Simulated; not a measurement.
**RbBH4: the gap against volume**

RbBH4, C222, a = 6.088 Å, b = 6.103 Å, c = 4.153 Å. The structure is a COD entry; whether it is the stable form wasn't checked. The program: PBEsol, PAW, 420 eV, Γ-centred 6×6×6 mesh on 6 atoms, Gaussian smearing 0.02 eV; no spin polarisation. Shape and atoms are relaxed at each volume; x = ln(V/V0) with V0 = 12.858 Å³/atom. The gap is read at the mesh points alone.

| x | gap y (eV) |
| --- | --- |
| -0.0619 | ? |
| -0.0305 | 5.148 |
| 0.0000 | 5.173 |
| 0.0296 | 5.195 |
| 0.0583 | 5.213 |

Problem. Fit a straight line to the other rows, give the volume deformation potential of the gap and its pressure coefficient, and predict the missing gap. B0 = 14.6 GPa.

Solution. Means x = 0.01435, y = 5.1822; Σ(Δx)² = 0.004382, ΣΔxΔy = 0.003215; the slope is their ratio. y = 5.1717 + 0.73369 x. The slope is the deformation potential a = dE_g/d ln V = 0.73 eV, and dE_g/dP = −a/B0 = -50.3 meV/GPa. With a term in x² added, the coefficient of x becomes 0.7784, 6 % more, which shows how far this figure hangs on the form. At x = -0.0619 the fit asked for gives 5.126 eV. The run gave 5.116 eV, so the fit is 0.010 eV too high, 10 % of the span of the series, against an rms of 0.001 eV on the fitted rows. The row lies outside the fitted range. With a term in x² added, a fit to the same known rows predicts 5.119 eV, so most of the miss is curvature that the known rows already hold.

Semilocal functionals give gaps under the measured ones; changes of the gap mostly carry over better.

Cost: 5 runs of about 1 core-minutes in all, on Intel Xeon 6975P-C (Granite Rapids) (shared hosts).